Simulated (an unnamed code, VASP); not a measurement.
Two plane-wave programs on HgSe

INCAR

```
  ALGO = Normal
  EDIFF = 1E-7
  ENCUT = 520
  GGA = CA
  ISIF = 2
  ISMEAR = 0
  LASPH = T
  LCHARG = T
  LELF = T
  LREAL = F
  LVHAR = T
  LWAVE = F
  NBANDS = 16
  NELM = 100
  PREC = Accurate
  SIGMA = 0.15
```

File KPOINTS:

```
k-points
0
Gamma
  14 14 14
```

Contents of POSCAR:

```
HgSe
1.0
    0.0000000000      2.9046120000      2.9046120000
    2.9046120000      0.0000000000      2.9046120000
    2.9046120000      2.9046120000      0.0000000000
Hg Se
1 1
Direct
    0.0000000000      0.0000000000      0.0000000000
    0.5000000000      0.5000000000      0.5000000000
```

Input for the unnamed code:

```yaml
crystal:
  lattice:
    - [0.0, 2.904612, 2.904612]
    - [2.904612, 0.0, 2.904612]
    - [2.904612, 2.904612, 0.0]
  atoms:
    - { symbol: Hg, position: [0.0, 0.0, 0.0] }
    - { symbol: Se, position: [0.5, 0.5, 0.5] }
basis:
  ecutwfc: 420
kpoints:
  mp_grid: { grid: [14, 14, 14] }
hamiltonian:
  xc: lda
scf:
  occupations: { method: gaussian, width: 0.15 }
output:
  forces: true
  stress: true
  eigenvalues: true
```

Measurements of this composition are mostly on another form, of space group No. 216.

Alike in both runs: task single point; functional LDA; k mesh 14 × 14 × 14; occupations gaussian, width 0.15 eV; no spin polarisation.

|  | VASP | unnamed code |
| --- | --- | --- |
| version | VASP 6.6.1 | unnamed code |
| potentials or method | VASP PAW LDA potentials, release 64 (Hg, Se) | scalar-relativistic, plane waves, PAW |
| plane-wave cutoff (eV) | 520 | 420 |
| valence electrons in the cell | 18 | 36 |

```tsv
	VASP	unnamed code	unnamed code less VASP
gap on the k mesh at the Fermi level (eV)	none	none	-
pressure (GPa)	-5.9	-6.3	-0.43
```

A gap of «none» marks a metal or a gap that the smearing closes. The two sets of potentials don't hold the same shells in valence.

Spin-orbit coupling is left out, which matters for the levels of Hg.
